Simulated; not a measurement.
The system is SrMg2.

```
Sr Mg
1.0
     4.05211    0.00000    0.00000
    -2.02606    3.50923    0.00000
     0.00000    0.00000   14.95765
Sr Mg
2 4
Direct
  0.66667 0.33333 0.81792
  0.66667 0.33333 0.18208
  0.00000 0.00000 0.63294
  0.00000 0.00000 0.00000
  0.00000 0.00000 0.36706
  0.66667 0.33333 0.50000
```

The cell comes from a database or a generator and needn't be the stable form of this composition.

| Item | Value |
| --- | --- |
| Program | unnamed code |
| Task | single point |
| Functional | PBE |
| Potentials or basis | built-in PAW |
| Cutoff | 420 eV (not typed: the program's choice for these potentials) |
| k mesh | 8 × 8 × 2 |
| Occupations | fermi-dirac, width 0.05 eV |
| Spin | no spin polarisation |

On this cell: pressure 0.0 GPa; largest force 0.127 eV/Å; band gap on the k mesh none (metal or under the smearing width).

The same run follows on a disturbed copy (atoms moved at random, drawn with an rms of 0.05 Å):

```
CELL_PARAMETERS angstrom
4.05211 0.00000 0.00000
-2.02606 3.50923 0.00000
0.00000 0.00000 14.95765
ATOMIC_POSITIONS crystal
Sr 0.66396 0.32392 0.81779
Sr 0.66348 0.32886 0.18106
Mg 0.01661 0.01520 0.63202
Mg 0.99943 0.99091 0.00035
Mg 0.00111 0.00030 0.36850
Mg 0.68164 0.33031 0.50038
```

Task: What does the disturbed cell give?

Result: The energy (extrapolated to zero smearing) moves by +2.3 meV/atom; pressure 0.0 GPa; largest force 0.191 eV/Å; band gap on the k mesh none (metal or under the smearing width).

Forces in eV/Å, atoms in the order of the input:
```
Sr   0.020  0.033 -0.131
Sr   0.014  0.000  0.189
Mg   0.014 -0.088  0.161
Mg  -0.014  0.007 -0.032
Mg   0.054 -0.016 -0.183
Mg  -0.088  0.065 -0.004
```

Stress tensor (GPa, compression positive):
```
-0.29 -0.05 -0.01
-0.05 -0.57 -0.03
-0.01 -0.03  0.91
```

Timing: of two timed runs behind this (PBE single point; inputs of 6 atoms), the shorter needed 9.2 s of wall time and the longer 38 s, on 2 threads of Intel Xeon at 2.5 GHz (Skylake/Cascade Lake). Launch command: `dft run input.yaml --threads 2 --pin off --max-ram 5120MiB --backend cpu --events-out ev --progress --plain --runs-dir out`. The hosts were shared, and the program was a development build.
